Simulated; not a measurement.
Single points with r2SCAN, PAW, spin-restricted, at the geometries given.

Task: Rank them by pressure, from most stretched to most compressed.
A.
LaAs (500 eV, 9×9×9 mesh on the cell that ran, as a rule the primitive one, fermi-dirac 0.1 eV)
Space group Fm-3m (No. 225). a = 6.192 Å, b = 6.192 Å, c = 6.192 Å, α = 90.00°, β = 90.00°, γ = 90.00°
| atom | site | symmetry | x | y | z |
| --- | --- | --- | --- | --- | --- |
| La | 4a | m-3m | 0.0000 | 0.0000 | 0.0000 |
| As | 4b | m-3m | 0.5000 | 0.0000 | 0.0000 |
B.
YSi2Pd2 (500 eV, 9×9×9 mesh on the cell that ran, as a rule the primitive one, fermi-dirac 0.1 eV)
Space group I4/mmm (No. 139). a = 4.128 Å, b = 4.128 Å, c = 9.848 Å, α = 90.00°, β = 90.00°, γ = 90.00°
```
atom  site  symmetry       x       y       z
   Y    2a     4/mmm  0.0000  0.0000  0.0000
  Pd    4d      -4m2  0.5000  0.0000  0.7500
  Si    4e       4mm  0.5000  0.5000  0.8750
```
C.
CsCl (500 eV, 7×7×7 mesh on the cell that ran, as a rule the primitive one, cold 0.0149 eV)
Space group Pm-3m (No. 221). a = 3.761 Å, b = 3.761 Å, c = 3.761 Å, α = 90.00°, β = 90.00°, γ = 90.00°
| atom | site | symmetry | x | y | z |
| --- | --- | --- | --- | --- | --- |
| Cs | 1a | m-3m | 0.0000 | 0.0000 | 0.0000 |
| Cl | 1b | m-3m | 0.5000 | 0.5000 | 0.5000 |

Result: A (0.3 GPa), B (3.5 GPa), C (11.1 GPa).

Origins: YSi2Pd2, a database entry at a rescaled volume; CsCl, a known structure type with other elements, at an estimated volume; LaAs, a known structure type with other elements, at an estimated volume.

Cost: 3 timed runs behind this (inputs of 2 to 5 atoms) needed 16 to 90 s of wall time each, on one thread (processor not recorded). The program was a development build.
